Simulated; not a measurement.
Crystal: V.

```
V
1.0
     2.60429    0.00000    0.00000
    -1.30215    2.25538    0.00000
     0.00000    0.00000    4.72334
V
2
Direct
  0.33333 0.66667 0.25000
  0.66667 0.33333 0.75000
```

This isn't the form of V at room conditions, which is bcc.

Base run:

| Quantity | Value |
| --- | --- |
| Program | unnamed code |
| Functional | PBE |
| Potentials or basis | built-in PAW |
| Cutoff | 420 eV (not typed: the program's choice for these potentials) |
| k mesh | 10 × 10 × 5 |
| Occupations | fermi-dirac, width 0.05 eV |
| Spin | collinear spin, ferromagnetic start |
| Starting moments | [3.0, 3.0] μB |
| Fixed moment | 6 μB |

Its results: pressure 36.2 GPa; site moments V +2.39 μB.

Question: The run is repeated on the same cell with these changes: fixed moment from 6 μB to 3 μB; moments at the start from [3.0, 3.0] to [1.5, 1.5]. What comes out?

Answer: Pressure 8.9 GPa; site moments V +1.21 μB.

Caveats: the total moment is fixed, so each spin has its own Fermi level; the thresholds are loose for stress; the pressure on the cell as given is tens of GPa (some runs).

Cost: two timed runs behind this (PBE single point; inputs of 2 atoms) took 1.6 s of wall time each, on 2 threads of Arm Neoverse V2. Launch command: `dft run input.yaml --threads 2 --pin off --max-ram 5632MiB --backend cpu --events-out ev --progress --plain --runs-dir out`. The hosts were shared, and the program was a development build.
